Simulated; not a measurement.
Input, command and steps of a relaxation.

```yaml
crystal:
  lattice:
    - [-5.8216461943, 3.3611289974, 6.3938254169]
    - [0.0, -6.7222579948, 6.3938254169]
    - [5.8216461943, 3.3611289974, 6.3938254169]
  atoms:
    - { symbol: Ga, position: [0.3690848638, 0.7025657339, 0.36959883] }
    - { symbol: Ga, position: [0.7231476757, 0.3868729499, 0.3936818661] }
    - { symbol: Ga, position: [0.0524247981, 0.7272650187, 0.723954933] }
    - { symbol: Ga, position: [0.0531687071, 0.0568452486, 0.3936667665] }
    - { symbol: Ga, position: [0.3935471155, 0.3861358126, 0.7239460936] }
    - { symbol: Ga, position: [0.7224507751, 0.7278783913, 0.0525683765] }
    - { symbol: Ga, position: [0.7246480654, 0.0583452343, 0.7263925903] }
    - { symbol: Ga, position: [0.0565924725, 0.3902919474, 0.0565915824] }
    - { symbol: Ga, position: [0.3941718063, 0.0561594432, 0.0525707041] }
    - { symbol: Ga, position: [0.7506468915, 0.7939971848, 0.4501642422] }
    - { symbol: Ga, position: [0.109301597, 0.4430160687, 0.4454635478] }
    - { symbol: Ga, position: [0.4543324732, 0.7870596116, 0.745000878] }
    - { symbol: Ga, position: [0.4555136427, 0.0846849557, 0.4516009772] }
    - { symbol: Ga, position: [0.7773190532, 0.4463094054, 0.7781802407] }
    - { symbol: Ga, position: [0.109903471, 0.779087071, 0.1091157392] }
    - { symbol: Ga, position: [0.1126130526, 0.1110144104, 0.7781771756] }
    - { symbol: Ga, position: [0.4453970648, 0.4436083281, 0.109110013] }
    - { symbol: Ga, position: [0.7785033436, 0.1122113703, 0.1119352676] }
    - { symbol: P, position: [0.8419872201, 0.5209926037, 0.5142330211] }
    - { symbol: P, position: [0.1865117159, 0.8475458299, 0.8428566253] }
    - { symbol: P, position: [0.1872846791, 0.1756856743, 0.5142228511] }
    - { symbol: P, position: [0.5138448613, 0.5202088712, 0.8428437269] }
    - { symbol: P, position: [0.8430029341, 0.8485270471, 0.1852934122] }
    - { symbol: P, position: [0.8494041275, 0.1830985254, 0.8487891605] }
    - { symbol: P, position: [0.1813060041, 0.5149943283, 0.1813780769] }
    - { symbol: P, position: [0.5148174227, 0.1767109491, 0.1852997684] }
    - { symbol: P, position: [0.574124722, 0.5680823551, 0.2344978246] }
    - { symbol: P, position: [0.9035706582, 0.2372783527, 0.2372161991] }
    - { symbol: P, position: [0.2335209996, 0.5672451866, 0.5751908602] }
    - { symbol: P, position: [0.2343762566, 0.9078261843, 0.2344865052] }
    - { symbol: P, position: [0.5697493091, 0.2312657824, 0.5697403831] }
    - { symbol: P, position: [0.9029172361, 0.5705223175, 0.9038339316] }
    - { symbol: P, position: [0.8975617984, 0.9034526646, 0.5697261246] }
    - { symbol: P, position: [0.2368178263, 0.2366147161, 0.9038314698] }
    - { symbol: P, position: [0.568213372, 0.9019248082, 0.8968296053] }
  host:
    lattice:
      - [3.8810974629, 0.0, 0.0]
      - [-1.9405487314, 3.3611289974, 0.0]
      - [0.0, 0.0, 6.3938254169]
    atoms:
      - { symbol: Ga, position: [0.6666666667, 0.3333333333, 0.4999503397] }
      - { symbol: Ga, position: [0.3333333333, 0.6666666667, -4.96603e-05] }
      - { symbol: P, position: [0.6666666667, 0.3333333333, 0.8740496603] }
      - { symbol: P, position: [0.3333333333, 0.6666666667, 0.3740496603] }
total_charge: 1
basis:
  ecutwfc: 420
  xc_grid: 2
kpoints:
  mp_grid: { grid: [2, 2, 2], shift: [0.5, 0.5, 0.5] }
hamiltonian:
  xc: pbe
scf:
  occupations: { method: gaussian, width: 0.01 }
output:
  forces: true
  stress: false
  eigenvalues: true
  charged_corrections:
    defect_position: [0.51357211, 0.84690544, 0.51357211]
    epsilon: [[12.1748, 0.0, 0.0], [0.0, 12.1748, 0.0], [0.0, 0.0, 12.9625]]
  write_density: true
  write_potential: true
  elf: true
  volumetric_format: npy
relax:
  adjacent_minimum: "off"
  f_tol: 0.025
  max_steps: 45
```

```bash
dft run input.yaml --threads 4 --pin off --max-ram 10240MiB --backend cpu --events-out ev --progress --plain --runs-dir out
```

The calculation used DFT PBE, scalar-relativistic, plane waves, PAW.

The cell holds a point defect: P vacancy (site b), charge +1.

Of 7 frames 5 are shown, positions in Å and forces in eV/Å; the SCF threshold varies from step to step.

```xyz
35
Lattice="-5.8216 3.3611 6.3938 0.0000 -6.7223 6.3938 5.8216 3.3611 6.3938" Properties=species:S:1:pos:R:3:forces:R:3 pbc="T T T" step=1 free_energy_over_end_meV_per_atom=4.89
Ga    0.0030   -2.2400    9.2151    0.0608    0.0210   -0.1131
Ga   -1.9180    1.1531    9.6144   -0.0965    0.0175   -0.0550
Ga    3.9094   -2.2794    9.6140    0.0409    0.1021   -0.1250
Ga    1.9823    1.1197    3.2204   -0.0404   -0.0993   -0.0712
Ga    1.9235    1.1603    9.6139    0.0905   -0.0060   -0.1209
Ga   -3.8998   -2.2880    9.6093   -0.0494    0.1221   -0.1139
Ga    0.0102    4.4849    9.6508   -0.0197   -0.0246    0.0474
Ga    0.0000   -2.2432    3.2191    0.0057    0.0045   -0.0346
Ga   -1.9887    1.1240    3.2155    0.0755   -0.1128   -0.1048
Ga   -1.7493   -1.3014   12.7545   -0.2050    0.5381    0.2045
Ga    1.9570   -1.1134    6.3796   -0.1321   -0.1027    0.0878
Ga    1.6922   -1.2597   12.7006    0.4088    0.1937    0.3993
Ga   -0.0228    2.4797    6.3414    0.1105   -0.3926    0.3563
Ga    0.0050    2.2280   12.7992   -0.0561    0.0205    0.0855
Ga   -0.0046   -4.5011    6.3817    0.0050    0.2523    0.1484
Ga    3.8747    2.2478    6.4054    0.0108   -0.0450    0.0986
Ga   -1.9577   -1.1183    6.3818    0.2201   -0.1170    0.1436
Ga   -3.8805    2.2386    6.4108   -0.0606   -0.0346    0.1089
P    -1.9081    1.0562   12.0026    0.1646   -0.1363   -0.0673
P     3.8210   -2.2376   12.0007   -0.1436   -0.1839   -0.1600
P     1.9033    1.1769    5.6086    0.0905    0.1448   -0.1250
P     1.9153    1.0630   12.0006   -0.2289   -0.0029   -0.1657
P    -3.8290   -2.2478   12.0001    0.0050   -0.2435   -0.1755
P    -0.0036    4.4770   12.0287    0.0115    0.0062   -0.0435
P     0.0004   -2.2429    5.6117   -0.0015    0.0012   -0.0529
P    -1.9183    1.1653    5.6063   -0.1396    0.1481   -0.1643
P    -1.9772   -1.1009    8.8024   -0.0980    0.0469    0.0194
P    -3.8793    2.2393    8.8111    0.0082    0.0054    0.0063
P     1.9891   -1.0950    8.7976    0.0238    0.0151    0.0705
P     0.0006   -4.5267    8.8023   -0.0071   -0.0926    0.0230
P    -0.0001    2.2753    8.7644   -0.0029    0.1132   -0.0933
P     0.0053    2.2375   15.1999    0.0046   -0.0120    0.0303
P    -1.9085   -1.1415   15.1581    0.0874   -0.0827   -0.0024
P     3.8831    2.2433    8.8060   -0.0084    0.0067    0.0252
P     1.9131   -1.1388   15.1340   -0.1346   -0.0710   -0.0672
35
Lattice="-5.8216 3.3611 6.3938 0.0000 -6.7223 6.3938 5.8216 3.3611 6.3938" Properties=species:S:1:pos:R:3:forces:R:3 pbc="T T T" step=2 free_energy_over_end_meV_per_atom=0.97
Ga    0.0012   -2.2421    9.1781    0.0191   -0.0006    0.1565
Ga   -1.9361    1.1579    9.5970    0.0217   -0.0583   -0.0030
Ga    3.9168   -2.2652    9.5908   -0.0655    0.0009    0.0216
Ga    1.9769    1.1009    3.2031   -0.0364    0.0542    0.0054
Ga    1.9368    1.1596    9.5925   -0.0224   -0.0635    0.0184
Ga   -3.9111   -2.2690    9.5924    0.0591    0.0116    0.0258
Ga    0.0013    4.4786    9.6721   -0.0081    0.0058   -0.1035
Ga    0.0011   -2.2429    3.2098   -0.0012   -0.0019    0.0100
Ga   -1.9790    1.1021    3.1994    0.0433    0.0496    0.0210
Ga   -1.8502   -1.1938   12.7955   -0.0291    0.1201   -0.0321
Ga    1.9426   -1.1250    6.3859    0.0816    0.0590   -0.0133
Ga    1.8205   -1.1918   12.7799    0.0964    0.0392    0.0158
Ga   -0.0085    2.3451    6.3980    0.0204   -0.0748   -0.0014
Ga   -0.0014    2.2410   12.8040    0.0111   -0.0211    0.0163
Ga   -0.0056   -4.4810    6.3885    0.0125   -0.1117   -0.0186
Ga    3.8847    2.2353    6.4114   -0.0250    0.0149    0.0072
Ga   -1.9409   -1.1303    6.3877   -0.0883    0.0687   -0.0170
Ga   -3.8943    2.2317    6.4138    0.0424    0.0242   -0.0012
P    -1.9072    1.0987   11.9765   -0.0619   -0.1976    0.1189
P     3.8513   -2.2660   11.9737   -0.1419    0.1383    0.1019
P     1.9407    1.1546    5.5845   -0.1547    0.0231    0.0917
P     1.9062    1.1007   11.9752    0.0462   -0.1742    0.0901
P    -3.8561   -2.2663   11.9783    0.0788    0.0915    0.0652
P    -0.0048    4.4755   12.0334   -0.0017   -0.0010   -0.0129
P     0.0016   -2.2428    5.5940   -0.0070   -0.0052    0.0432
P    -1.9512    1.1495    5.5846    0.1538    0.0329    0.0711
P    -1.9850   -1.0948    8.7990   -0.0017   -0.0200   -0.0398
P    -3.8897    2.2329    8.8006    0.0407    0.0249   -0.0188
P     1.9896   -1.0944    8.7966   -0.0212   -0.0145   -0.0358
P     0.0010   -4.5374    8.8001   -0.0172    0.0150   -0.0398
P    -0.0015    2.2729    8.7964    0.0045    0.0053   -0.1575
P     0.0036    2.2502   15.1922   -0.0042   -0.0608   -0.0297
P    -1.9109   -1.1412   15.1906    0.0072   -0.0051   -0.1364
P     3.8920    2.2330    8.7992   -0.0509    0.0321   -0.0281
P     1.9087   -1.1417   15.1877   -0.0002   -0.0010   -0.1910
35
Lattice="-5.8216 3.3611 6.3938 0.0000 -6.7223 6.3938 5.8216 3.3611 6.3938" Properties=species:S:1:pos:R:3:forces:R:3 pbc="T T T" step=3 free_energy_over_end_meV_per_atom=0.29
Ga    0.0008   -2.2431    9.2074    0.0043   -0.0011    0.0989
Ga   -1.9323    1.1521    9.5980   -0.0106   -0.0237   -0.0083
Ga    3.9084   -2.2668    9.5950   -0.0166    0.0093    0.0146
Ga    1.9745    1.1074    3.2035   -0.0223    0.0056   -0.0027
Ga    1.9324    1.1528    9.5956    0.0075   -0.0232    0.0124
Ga   -3.9058   -2.2703    9.5940    0.0111    0.0190    0.0165
Ga    0.0012    4.4790    9.6545   -0.0062    0.0027   -0.0398
Ga   -0.0001   -2.2438    3.2102    0.0011   -0.0001    0.0055
Ga   -1.9766    1.1079    3.2006    0.0241    0.0035    0.0125
Ga   -1.8457   -1.1849   12.7898   -0.0402    0.0533   -0.0136
Ga    1.9455   -1.1226    6.3871    0.0064    0.0136   -0.0114
Ga    1.8215   -1.1921   12.7798    0.0620    0.0318    0.0007
Ga   -0.0040    2.3458    6.3955    0.0069   -0.0589   -0.0060
Ga   -0.0011    2.2373   12.8035    0.0101   -0.0010    0.0164
Ga   -0.0049   -4.4879    6.3883    0.0112   -0.0280   -0.0191
Ga    3.8811    2.2373    6.4102   -0.0041    0.0038    0.0112
Ga   -1.9461   -1.1260    6.3877   -0.0187    0.0217   -0.0165
Ga   -3.8882    2.2345    6.4114    0.0197    0.0114    0.0072
P    -1.9098    1.0893   11.9819   -0.0123   -0.0581    0.0340
P     3.8398   -2.2581   11.9808   -0.0486    0.0376    0.0290
P     1.9320    1.1570    5.5883   -0.0404    0.0098    0.0276
P     1.9074    1.0878   11.9813    0.0063   -0.0532    0.0257
P    -3.8459   -2.2593   11.9814    0.0234    0.0201    0.0206
P    -0.0037    4.4761   12.0239    0.0010    0.0003   -0.0103
P    -0.0001   -2.2438    5.5995   -0.0009   -0.0017    0.0063
P    -1.9384    1.1549    5.5877    0.0415    0.0146    0.0219
P    -1.9820   -1.0988    8.7994   -0.0111    0.0022   -0.0275
P    -3.8851    2.2356    8.8008    0.0033    0.0013   -0.0028
P     1.9838   -1.0984    8.7985    0.0044    0.0034   -0.0302
P    -0.0002   -4.5330    8.7999   -0.0044   -0.0080   -0.0269
P    -0.0007    2.2695    8.7834   -0.0013    0.0076   -0.0406
P     0.0016    2.2426   15.1934   -0.0018   -0.0061   -0.0090
P    -1.9133   -1.1389   15.1772    0.0068   -0.0088   -0.0345
P     3.8853    2.2357    8.7998   -0.0066    0.0028   -0.0067
P     1.9117   -1.1402   15.1734   -0.0053   -0.0037   -0.0553
35
Lattice="-5.8216 3.3611 6.3938 0.0000 -6.7223 6.3938 5.8216 3.3611 6.3938" Properties=species:S:1:pos:R:3:forces:R:3 pbc="T T T" step=5 free_energy_over_end_meV_per_atom=0.06
Ga   -0.0002   -2.2440    9.2679    0.0003    0.0014    0.0591
Ga   -1.9359    1.1464    9.5950   -0.0042   -0.0060   -0.0045
Ga    3.9036   -2.2640    9.5967   -0.0030    0.0043   -0.0025
Ga    1.9683    1.1069    3.2007   -0.0072   -0.0015   -0.0045
Ga    1.9342    1.1467    9.5966    0.0033   -0.0048   -0.0023
Ga   -3.9048   -2.2658    9.5942   -0.0003    0.0063   -0.0037
Ga    0.0007    4.4792    9.6319   -0.0005   -0.0007   -0.0034
Ga   -0.0010   -2.2445    3.2116   -0.0006   -0.0002    0.0007
Ga   -1.9713    1.1075    3.2001    0.0053   -0.0028   -0.0042
Ga   -1.8747   -1.1607   12.7878    0.0151   -0.0082   -0.0048
Ga    1.9427   -1.1229    6.3887   -0.0104   -0.0057   -0.0024
Ga    1.8524   -1.1740   12.7804   -0.0166   -0.0080   -0.0054
Ga    0.0004    2.3090    6.3952    0.0027    0.0170   -0.0050
Ga    0.0003    2.2404   12.8037    0.0001    0.0037    0.0033
Ga   -0.0034   -4.4893    6.3882    0.0003    0.0092   -0.0037
Ga    3.8837    2.2367    6.4098    0.0038   -0.0019    0.0039
Ga   -1.9463   -1.1241    6.3883    0.0077   -0.0060   -0.0032
Ga   -3.8853    2.2355    6.4100   -0.0023   -0.0013    0.0031
P    -1.9128    1.0941   11.9815    0.0000    0.0138   -0.0024
P     3.8411   -2.2560   11.9828    0.0119   -0.0064   -0.0036
P     1.9351    1.1521    5.5873    0.0096   -0.0059   -0.0014
P     1.9101    1.0892   11.9827    0.0003    0.0124   -0.0028
P    -3.8475   -2.2573   11.9813   -0.0090   -0.0044   -0.0008
P    -0.0010    4.4778   12.0089    0.0001    0.0002    0.0003
P    -0.0015   -2.2447    5.6004    0.0018    0.0010   -0.0022
P    -1.9360    1.1527    5.5872   -0.0101   -0.0062   -0.0011
P    -1.9783   -1.1032    8.8002   -0.0057    0.0046   -0.0088
P    -3.8866    2.2345    8.7986    0.0013    0.0006    0.0003
P     1.9770   -1.1025    8.8001    0.0071    0.0043   -0.0106
P    -0.0012   -4.5274    8.8002    0.0006   -0.0077   -0.0085
P    -0.0007    2.2621    8.7768   -0.0001    0.0090    0.0070
P    -0.0007    2.2424   15.1927    0.0006   -0.0024   -0.0005
P    -1.9197   -1.1362   15.1701    0.0080   -0.0044    0.0065
P     3.8848    2.2345    8.7987   -0.0021    0.0014   -0.0002
P     1.9176   -1.1368   15.1661   -0.0079   -0.0047    0.0085
35
Lattice="-5.8216 3.3611 6.3938 0.0000 -6.7223 6.3938 5.8216 3.3611 6.3938" Properties=species:S:1:pos:R:3:forces:R:3 pbc="T T T" step=7 free_energy_over_end_meV_per_atom=0.00
Ga    0.0002   -2.2434    9.3266   -0.0011   -0.0017    0.0039
Ga   -1.9383    1.1456    9.5920   -0.0050   -0.0057   -0.0044
Ga    3.9039   -2.2631    9.5942   -0.0023    0.0092   -0.0038
Ga    1.9664    1.1052    3.1977   -0.0073   -0.0012   -0.0041
Ga    1.9357    1.1463    9.5943    0.0064   -0.0065   -0.0037
Ga   -3.9060   -2.2644    9.5914    0.0037    0.0085   -0.0029
Ga    0.0002    4.4788    9.6279    0.0013    0.0013   -0.0007
Ga   -0.0015   -2.2448    3.2082    0.0009    0.0006    0.0016
Ga   -1.9707    1.1060    3.1972    0.0090   -0.0013   -0.0034
Ga   -1.8776   -1.1569   12.7832   -0.0104    0.0039   -0.0020
Ga    1.9382   -1.1252    6.3935   -0.0091   -0.0054   -0.0065
Ga    1.8539   -1.1730   12.7748    0.0075    0.0044   -0.0014
Ga    0.0019    2.3038    6.3910   -0.0013   -0.0115   -0.0021
Ga    0.0007    2.2421   12.8003   -0.0002    0.0012    0.0067
Ga   -0.0032   -4.4845    6.3930   -0.0002    0.0101   -0.0072
Ga    3.8853    2.2365    6.4065    0.0010   -0.0013    0.0067
Ga   -1.9422   -1.1270    6.3931    0.0088   -0.0046   -0.0071
Ga   -3.8846    2.2359    6.4064   -0.0040   -0.0019    0.0074
P    -1.9149    1.0993   11.9793    0.0068   -0.0036    0.0040
P     3.8455   -2.2558   11.9808   -0.0055   -0.0032    0.0050
P     1.9383    1.1481    5.5852    0.0003    0.0078    0.0039
P     1.9122    1.0928   11.9808   -0.0056   -0.0029    0.0048
P    -3.8511   -2.2565   11.9793    0.0066   -0.0032    0.0047
P     0.0000    4.4786   12.0050    0.0006    0.0005   -0.0020
P    -0.0013   -2.2447    5.5969    0.0000   -0.0001    0.0045
P    -1.9375    1.1486    5.5852    0.0009    0.0078    0.0045
P    -1.9740   -1.1061    8.8049    0.0010   -0.0008    0.0040
P    -3.8874    2.2340    8.7947   -0.0004   -0.0003   -0.0001
P     1.9728   -1.1050    8.8045   -0.0002   -0.0002    0.0034
P    -0.0016   -4.5219    8.8050   -0.0001    0.0019    0.0040
P    -0.0010    2.2614    8.7746   -0.0007    0.0107   -0.0062
P    -0.0011    2.2425   15.1889   -0.0007   -0.0003   -0.0002
P    -1.9203   -1.1363   15.1677    0.0088   -0.0062   -0.0060
P     3.8848    2.2343    8.7950   -0.0003   -0.0003    0.0000
P     1.9172   -1.1369   15.1634   -0.0092   -0.0055   -0.0054
```

Time: 2.5 min on 4 threads of AMD EPYC 7B13 (Zen 3), on a shared host, peak memory 2.8 GiB.